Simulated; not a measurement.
**Y on a La site in LaAlSi, calculated**

Computed with a plane-wave PAW code (scalar-relativistic, PAW set soft_2): PBEsol, no spin polarisation, 420 eV cutoff, k-mesh 3×3×3.

The relaxed host crystal (Kohn–Sham gap 0.14 eV on this mesh):

```yaml
crystal:
  lattice:
    - [-2.13587, 2.13587, 7.30946]
    - [2.13587, -2.13587, 7.30946]
    - [2.13587, 2.13587, -7.30946]
  atoms:
    - { symbol: Al, position: [0.95837, 0.95837, 0.00000] }
    - { symbol: Al, position: [0.70837, 0.20837, 0.50000] }
    - { symbol: La, position: [0.12479, 0.62479, 0.50000] }
    - { symbol: La, position: [0.37479, 0.37479, 0.00000] }
    - { symbol: Si, position: [0.54184, 0.04184, 0.50000] }
    - { symbol: Si, position: [0.79184, 0.79184, 0.00000] }
```

Supercell of 30 atoms, rows of the matrix [[2,1,3],[1,-2,-1],[-1,1,-1]] times the cell vectors; Y on a La site at (0.125, 0.625, 0.500) in fractions of the cell above. Atoms are relaxed at the host's cell, from a start shaken by 0.03 Å near the defect.

Distances from the Y atom (Å), by shell of the perfect crystal:

```csv
shell,perfect crystal,"relaxed, charge 0"
2 Al,3.24,3.20
6 Si,3.25,3.23 (3.22 to 3.23)
4 Al,3.26,3.22
```

```csv
charge,gap of the cell on the mesh (eV)
0,0.11
```

Formation energy of the neutral defect: 0.22 eV, taking atoms from and to the elements' standard states (no corrections for gases), so it belongs to those chemical potentials alone.

Relaxed cell at charge 0:

```
LaAlSi Y_La charge 0
1.0
     4.2717    8.5435    0.0000
    -8.5435    4.2717    0.0000
     2.1359   -6.4076    7.3095
Al Y La Si
10 1 9 10
Direct
  0.9607 0.9561 0.9182
  0.1576 0.5626 0.9182
  0.3589 0.1577 0.9163
  0.5586 0.7586 0.9169
  0.7576 0.3590 0.9163
  0.4046 0.3044 0.4153
  0.6037 0.9071 0.4162
  0.8084 0.5084 0.4167
  0.0128 0.1093 0.4162
  0.2110 0.7110 0.4154
  0.2247 0.9247 0.2491
  0.4239 0.5233 0.2486
  0.6259 0.1244 0.2506
  0.8250 0.7263 0.2506
  0.0250 0.3255 0.2486
  0.3747 0.3762 0.7510
  0.5766 0.9750 0.7510
  0.7739 0.5738 0.7486
  0.9747 0.1746 0.7490
  0.1750 0.7750 0.7486
  0.2425 0.1390 0.0834
  0.4402 0.7442 0.0844
  0.6421 0.3420 0.0839
  0.8445 0.9402 0.0844
  0.0413 0.5444 0.0834
  0.7918 0.7920 0.5838
  0.9924 0.3920 0.5839
  0.1941 0.9925 0.5821
  0.3916 0.5914 0.5827
  0.5884 0.1898 0.5821
```

Caveats: small supercell, so energies and levels can be off by tenths of an eV; one random start near the defect, so other minima are possible.

Yttrium fits the lanthanum site with only a slight inward relaxation of all three neighbour shells. The two elements share a group and the trivalent state, so the exchange leaves the electron count of the Al–Si framework unchanged, and the main perturbation is the smaller size of Y. The aluminium shells close in more than the silicon shell, from 3.24 to 3.20 Å and from 3.26 to 3.22 Å; the covalent Al–Si network probably limits how far either can follow the smaller ion. The formation energy of 0.22 eV suggests a modest cost for the exchange, but is too small for its sign to be firm.

The finite gaps conflict with the known semimetallic character of LaAlSi. The likely cause is the coarse k-mesh, which can miss band crossings and small Fermi pockets, so the change from 0.14 to 0.11 eV is no evidence that Y narrows a real gap. Solubility remains open, since it also depends on competing yttrium silicides and aluminides.

Wall-clock times, where recorded: PBEsol single point (30 atoms), 6.7 s; PBEsol cell relaxation (6 atoms), 28 s; PBEsol relaxation (30 atoms), 1.7 min. They ran on 8 threads of Arm Neoverse V2. Launch command: `dft run input.yaml --threads 8 --pin off --max-ram 14336MiB --backend cpu --events-out ev --progress --plain --runs-dir out`. This isn't a like-for-like benchmark. The machines were shared with other jobs. The program was a development build.
